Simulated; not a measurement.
Bi: projected DOS by orbital

```yaml
crystal:
  lattice:
    - [3.48860, -3.13258, 0.00000]
    - [3.48860, 3.13258, 0.00000]
    - [-1.26023, 0.00000, 3.11355]
  atoms:
    - { symbol: Bi, position: [0.24694, 0.24694, 0.14262] }
    - { symbol: Bi, position: [0.75306, 0.75306, 0.85738] }
```

Atoms are numbered in the order listed.

Structure from Materials Project entry mp-23157 (possibly hypothetical), not relaxed further.

No spin–orbit coupling, which matters for the heavy atoms here.

These are results of DFT, r2SCAN, all-electron LAPW, scalar-relativistic, not measurements.

Settings: a Γ-centred 9×9×13 k mesh, Fermi–Dirac smearing of 0.05 eV, basis error target 0.25 meV/atom, no spin polarisation.

States per eV for one atom of each kind, in 0.4 eV bins named by their centres, from the Fermi level, projected on a minimal set of Löwdin-orthogonalised atomic shells; orbitals are real harmonics on the Cartesian axes, equal curves share a column, and empty bins are left out, as is all above 6.7 eV, near the top of the computed bands.

Bi1 6p:

```
# E all pz px py
-13.5 0.01 0.00 0.00 0.00
-13.1 0.03 0.01 0.01 0.01
-12.7 0.05 0.02 0.02 0.02
-12.3 0.07 0.02 0.02 0.02
-11.9 0.07 0.03 0.02 0.02
-11.5 0.08 0.03 0.03 0.03
-11.1 0.09 0.03 0.03 0.03
-10.7 0.07 0.02 0.02 0.02
-10.3 0.05 0.02 0.02 0.02
-9.9 0.05 0.02 0.02 0.02
-9.5 0.04 0.01 0.01 0.01
-9.1 0.01 0.01 0.00 0.00
-5.1 0.02 0.00 0.01 0.01
-4.7 0.13 0.01 0.05 0.06
-4.3 0.51 0.24 0.14 0.14
-3.9 0.57 0.21 0.18 0.18
-3.5 0.56 0.17 0.18 0.20
-3.1 0.71 0.25 0.22 0.25
-2.7 0.80 0.30 0.25 0.25
-2.3 0.65 0.21 0.21 0.24
-1.9 0.71 0.16 0.31 0.24
-1.5 0.71 0.18 0.30 0.23
-1.1 0.54 0.16 0.20 0.17
-0.7 0.42 0.18 0.14 0.11
-0.3 0.53 0.20 0.17 0.16
0.1 0.54 0.20 0.16 0.18
0.5 0.49 0.18 0.13 0.19
0.9 0.37 0.14 0.11 0.12
1.3 0.40 0.15 0.16 0.09
1.7 0.56 0.17 0.21 0.18
2.1 0.76 0.19 0.23 0.34
2.5 0.83 0.22 0.28 0.33
2.9 0.74 0.23 0.27 0.24
3.3 0.66 0.23 0.23 0.20
3.7 0.54 0.22 0.17 0.16
4.1 0.43 0.18 0.12 0.13
4.5 0.37 0.18 0.10 0.09
4.9 0.22 0.08 0.07 0.07
5.3 0.10 0.02 0.03 0.05
5.7 0.02 0.00 0.01 0.01
6.1 0.02 0.00 0.01 0.00
6.5 0.03 0.01 0.02 0.01
```

Bi1 6s:

```
# E all
-13.5 0.07
-13.1 0.16
-12.7 0.22
-12.3 0.31
-11.9 0.37
-11.5 0.55
-11.1 0.71
-10.7 0.55
-10.3 0.35
-9.9 0.40
-9.5 0.41
-9.1 0.22
-8.7 0.05
-4.3 0.01
-3.9 0.02
-3.5 0.03
-3.1 0.03
-2.7 0.04
-2.3 0.04
-1.9 0.04
-1.5 0.05
-1.1 0.04
-0.7 0.03
-0.3 0.04
0.1 0.04
0.5 0.03
0.9 0.02
1.3 0.02
1.7 0.03
2.1 0.02
2.5 0.02
2.9 0.01
3.3 0.01
3.7 0.01
```

The run behind this (2 atoms in its input) needed 2.9 min of wall time on one thread (processor not recorded). The program was a development build.
